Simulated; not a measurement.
Debugging a calculation of Sn

Intended: Sn, r2SCAN, plane waves and PAW. The input:

```yaml
crystal:
  lattice:
    - [-1.59075, 1.59075, 2.91565]
    - [1.59075, -1.59075, 2.91565]
    - [1.59075, 1.59075, -2.91565]
  atoms:
    - { symbol: Sn, position: [0.0808420389, -0.0069819824, 0.0235827867] }
basis:
  ecutwfc: 500
kpoints:
  mp_grid: { grid: [8, 8, 8] }
hamiltonian:
  xc: r2scan
scf:
  occupations: { method: gaussian, width: 0.1 }
output:
  forces: true
  stress: true
  eigenvalues: true
relax:
  adjacent_minimum: "off"
  f_tol: 0.005
  max_steps: 3
  cell: { stress_tol: 0.05 }
```

Command:

```bash
dft run input.yaml --threads 1 --pin off --max-ram 2560MiB --backend cpu --events-out ev --progress --plain --runs-dir out
```

The program printed (HF is the Harris–Foulkes energy, dr2 the density residual in eV):

```text
SCF iter   4: HF=-6038.338439 eV  Δρ=3.13e-5  dr2=1.73e-7  dr2_τ=8.42e-9
   ...
SCF 1 converged in 6 iterations: F = -6038.338440 eV  dr2 = 1.68e-10
relax step   1: F+E_penalty+E_count = -6038.33844009 eV  Δ(F+E_penalty+E_count) = +0.000e0 eV  max|allowed force component| = 0.000e0 eV/Å  Δτ_max = 0.0000 Å  P = -2.930 GPa  Ω = 29.512 Å³  (6 SCF iters, dr2 threshold 1.00e-7 eV, accepted)
Crystal: 1 atom, lattice volume = 27.569 Å³
Basis set: ecut = 500 eV, 707 PW (Γ), exchange–correlation on 108×108×108 points (64 copies of the dense FFT grid, shifted against one another)
Initial density: handed on by an earlier stage of this run
the search or the solves at the SCF's close seem to have found levels that the self-consistency loop had missed (the run counts 1). By its estimate they hold under 1e-12 electrons; where the run keeps them, the occupations were computed again with them
SCF 2 converged in 7 iterations: F = -6038.359564 eV  dr2 = 4.76e-8
relax step   2: F+E_penalty+E_count = -6038.35956436 eV  Δ(F+E_penalty+E_count) = -2.112e-2 eV  max|allowed force component| = 0.000e0 eV/Å  Δτ_max = 0.0000 Å  P = -0.054 GPa  Ω = 27.569 Å³  energy of the carried Pulay correction = +4.947e-5 eV  (7 SCF iters, dr2 threshold 1.00e-7 eV, accepted)
Crystal: 1 atom, lattice volume = 27.379 Å³
SCF iter   8: HF=-6038.363432 eV  Δρ=3.47e-6  dr2=5.29e-9  dr2_τ=2.16e-11
SCF iter   9: HF=-6038.363432 eV  Δρ=1.01e-6  dr2=4.54e-10  dr2_τ=1.96e-12
SCF iter  10: F=-6038.363432 eV  HF=-6038.363432 eV  Δρ=3.58e-8  dr2=2.54e-13  dr2_τ=1.15e-14
SCF 3 converged in 10 iterations: F = -6038.363432 eV  dr2 = 2.54e-13
relax step   3: F+E_penalty+E_count = -6038.36343164 eV  Δ(F+E_penalty+E_count) = -3.867e-3 eV  max|allowed force component| = 0.000e0 eV/Å  Δτ_max = 0.0000 Å  P = +0.308 GPa  Ω = 27.379 Å³  energy of the carried Pulay correction = +5.556e-5 eV  (10 SCF iters, accepted)
Step failed. What follows is not a result of the run: it is the report of the last solve that finished, which converged after 10 SCF iterations.
Free energy (F): -6038.363432 eV
E sigma→0 (E₀):  -6038.360647 eV
Entropy (-TS):   -0.005570 eV (-5.570 meV/atom)
Fermi energy:    10.791547 eV
--- Forces (eV/Å), atoms counted from 1 ---
  atom   1  Sn    -0.00000000     0.00000000     0.00000000
--- Stress (GPa, compression-positive) ---
        1.139967      -0.000000       0.000000
       -0.000000       1.139967      -0.000000
        0.000000      -0.000000      -1.369620
  P = ⅓ Tr σ = 0.3034 GPa (3.034 kbar)
```

**Question.** What is wrong, and how is it cured?

**Answer.** The fault is a relaxation cut at too few steps. Forces or stress still stood over their tolerances at the last step allowed. The cure is more steps.

Mended input, as a difference:

```diff
 relax:
-  max_steps: 3
+  max_steps: 100
```

Result of the mended run: a pressure of 0.02 GPa, no gap.

Time of the mended run: 100 s on 1 thread of Intel(R) Xeon(R) Processor @ 2.50GHz (Skylake/Cascade Lake) (shared host), peak memory 0.42 GiB.

This form isn't the element's structure at ambient conditions.